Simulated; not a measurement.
CrWN2, 4 atoms in the cell. Symmetry: R3m, No. 160, trigonal system. The conventional cell has a = 2.857 Å, b = 2.857 Å, c = 15.989 Å, α = 90.00°, β = 90.00°, γ = 120.00°. Around W (site symmetry 3m) lie 6 N at 2.13 to 2.14 Å. Around Cr (site symmetry 3m) lie 6 N at 2.11 Å. N (site symmetry 3m) has 3 Cr at 2.11 Å and 3 W at 2.13 Å as nearest neighbours. Around N (site symmetry 3m) lie 3 Cr at 2.11 Å and 3 W at 2.14 Å. The cell comes from a database or a generator and needn't be the stable form of this composition.

- Program: an electronic-structure code
- Task: single point
- Functional: PBEsol
- Potentials or basis: built-in PAW
- Cutoff: 420 eV (not typed: the program's choice for these potentials)
- k mesh: 9 × 9 × 9
- Occupations: fermi-dirac, width 0.05 eV
- Spin: collinear spin, ferromagnetic start
- Starting moments: [0.0, 4.5, 0.0, 0.0] μB
- Fixed moment: 4.5 μB

Potentials or basis: built-in PAW.

The run is started by

```bash
$ dft run input.yaml --threads 2 --pin off --max-ram 5632MiB --backend cpu --events-out ev --progress --plain --runs-dir out
```

Hardware: 2 threads of Intel(R) Xeon(R) 6975P-C (Granite Rapids) (shared host).

Problem. How long does it take, and how much memory?

Solution. Wall time 6.8 s on 2 threads of Intel(R) Xeon(R) 6975P-C (Granite Rapids), with other jobs on the host, peak memory 0.5 GiB. Counts: scf iterations 12, plane waves 749, k points 85, bands 26.
